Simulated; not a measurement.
**Ideal shear of a crystal plane in GeP3**

Method: DFT PBEsol, scalar-relativistic, plane waves, PAW. Settings: plane waves to 420 eV, k-mesh 8×8×4 (Γ-centred), Gaussian smearing 0.15 eV. No spin polarisation. Energies are free energies at this smearing, counted from the undisturbed cell; pressure is positive in compression.

The undisturbed cell (relaxed at this level; with this scan's settings it stands at 0.1 GPa; it needn't be the usual structure):

```
Ge P
1.0
     3.51733   -2.03073   -3.18242
     0.00000    4.06146   -3.18242
     7.03465    4.06146    6.36484
Ge P
4 12
Direct
  0.73849 0.73849 0.88076
  0.73849 0.73849 0.38076
  0.26151 0.26151 0.11924
  0.26151 0.26151 0.61924
  0.74021 0.21726 0.14137
  0.74021 0.21726 0.64137
  0.21726 0.74021 0.14137
  0.21726 0.74021 0.64137
  0.21726 0.21726 0.87990
  0.21726 0.21726 0.37990
  0.25979 0.78274 0.85863
  0.25979 0.78274 0.35863
  0.78274 0.78274 0.12010
  0.78274 0.78274 0.62010
  0.78274 0.25979 0.85863
  0.78274 0.25979 0.35863
```

The cut lies on the cell's a–b face, a (1 0 1) plane (indices in the standard cell, whose axes needn't be the Cartesian ones shown) of area 26.56 Å², between layers 2.45 Å apart. Vector c is tilted by f times 1·a + 1·b (length 7.550 Å) with the atoms' Cartesian places fixed: one unrelaxed fault a cell. The traction is dγ/du, the slope of γ against the slip u in Å.

| f | γ (mJ/m²) | traction (GPa) |
| --- | --- | --- |
| 0.0000 | 0 | -0.1 |
| 0.0833 | 237 | 7.1 |
| 0.1667 | 707 | 6.0 |
| 0.2500 | 898 | 0.1 |
| 0.3333 | 734 | -4.9 |
| 0.4167 | 403 | -4.6 |
| 0.5000 | 265 | 0.9 |
| 0.5833 | 529 | 6.5 |
| 0.6667 | 872 | 3.3 |
| 0.7500 | 910 | -2.0 |
| 0.8333 | 653 | -5.9 |
| 0.9167 | 231 | -6.3 |

Task: Read off the first barrier and the stress needed to climb it, and compare with Frenkel's sinusoid.

Result: The first sampled maximum lies at f = 0.250, a slip of 1.89 Å, with γ ≈ 898 mJ/m², which stands in for the unstable fault energy γ_us, and the steepest sampled slope before it is 7.1 GPa. A sinusoid γ = γ_us sin²(πu/λ) with its maximum there has λ = 3.78 Å and a largest slope πγ_us/λ = 7.5 GPa (1 mJ/m² per Å = 0.01 GPa).

Task: Is there a metastable fault on this line?

Result: The samples dip to a local minimum of 265 mJ/m² at f = 0.500. If it survives relaxation and slip across the line, it is a planar fault that lets a dislocation split into partials, more widely the lower its energy (an antiphase boundary, where the slip puts unlike atoms in each other's places).

The cut is rigid; relaxing the faces lowers these energies and usually the stresses.

In a metal these slopes depend on the k mesh and the smearing.

Cost: 12 runs of about 11 core-minutes in all, on Intel Xeon Platinum 8581C (Emerald Rapids) (shared hosts).